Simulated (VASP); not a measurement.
Hf3N4, 14 atoms in the cell. Symmetry: Fd-3m, No. 227, cubic system. The conventional cell has a = 9.017 Å, b = 9.017 Å, c = 9.017 Å, α = 90.00°, β = 90.00°, γ = 90.00°. Hf (site symmetry -3m) is surrounded by 6 N at 2.19 Å. Hf (site symmetry -43m) is surrounded by 4 N at 2.07 Å. N (site symmetry 3m) is surrounded by 4 Hf at 2.07 to 2.19 Å. The cell comes from a database or a generator and needn't be the stable form of this composition. The cell isn't the ideal one: ions relaxed at fixed cell.

```yaml
Program: VASP 6.6.1
Task: single point
Functional: PBE
Potentials_or_basis: VASP PAW PBE potentials, release 64 (Hf_pv, N)
Cutoff: 520 eV
k_mesh: 6 × 6 × 6
Occupations: fermi-dirac, width 0.02 eV
Spin: no spin polarisation
Dipole_correction: no
Further_INCAR_settings: ALGO = Fast; EDIFF = 1e-06; NBANDS = 63
```

Potentials or basis: VASP PAW PBE potentials, release 64 (Hf_pv, N).

Command:

```sh
$ cat potpaw_PBE.64/Hf_pv/POTCAR potpaw_PBE.64/N/POTCAR > POTCAR
$ mpirun -np 1 vasp_std > vasp.out
```

Hardware: 1 thread of Intel(R) Xeon(R) 6975P-C (Granite Rapids), with other jobs on the host.

How long does it take, and how much memory?

Run time: 2.9 min on 1 thread of Intel(R) Xeon(R) 6975P-C (Granite Rapids) (shared host), peak memory 0.38 GiB. Counts: scf iterations 20, k points 16.
